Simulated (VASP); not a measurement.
# AlPd (an interface model): single point with PBEsol

The system is AlPd (an interface model).

```
Pd Al
1.0
     2.74022    0.00000    0.00000
    -1.37011    2.37310    0.00000
    13.82359    7.98105   23.13237
Pd Al
5 5
Direct
  0.52128 0.26064 0.02161
  0.53738 0.26869 0.11834
  0.55347 0.27674 0.21506
  0.56957 0.28479 0.31178
  0.58567 0.29283 0.40850
  0.58567 0.29283 0.50850
  0.56957 0.28479 0.61178
  0.55347 0.27674 0.71506
  0.53738 0.26869 0.81834
  0.52128 0.26064 0.92161
```

```yaml
Program: VASP 6.6.1
Task: single point
Functional: PBEsol
Potentials_or_basis: VASP PAW PBE potentials, release 64 (Pd, Al)
Cutoff: 520 eV
k_mesh: 15 × 15 × 2
Occupations: gaussian, width 0.1 eV
Spin: no spin polarisation
```

```
Pressure               : 0.7 GPa
Largest force          : 1.460 eV/Å
Band gap on the k mesh : none (metal or under the smearing width)
```

Forces on the atoms (eV/Å):
```
Pd  -0.006 -0.003 -1.460
Pd  -0.002 -0.001  0.149
Pd   0.000  0.000  0.000
Pd   0.002  0.001 -0.149
Pd   0.006  0.003  1.460
Al   0.008  0.005 -1.114
Al  -0.001 -0.001 -0.122
Al   0.000  0.000  0.000
Al   0.001  0.001  0.122
Al  -0.008 -0.005  1.114
```

Stress tensor (GPa, compression positive):
```
 3.85 -0.04 -0.13
-0.04  3.89 -0.08
-0.13 -0.08 -5.71
```

Levels at points of the mesh, in eV from the Fermi level:
| k point | band 29 | band 30 | band 31 | band 32 | band 33 | band 34 | band 35 | band 36 | band 37 | band 38 |
| --- | --- | --- | --- | --- | --- | --- | --- | --- | --- | --- |
| (0.00, 0.00, 0.00) | -1.31 | -1.16 | -1.16 | -0.88 | -0.67 | -0.67 | -0.18 | -0.18 | 0.75 | 2.81 |
| (0.00, 0.00, 0.50) | -1.31 | -1.16 | -1.16 | -0.67 | -0.67 | -0.23 | -0.18 | -0.18 | 0.29 | 3.01 |

Run time: 15 min on 1 thread of AMD EPYC 9R45 96-Core Processor (Zen 5) (shared host), peak memory 0.69 GiB.

Caveat: the PAW data sets were made with another functional, which shifts forces and pressure a little.
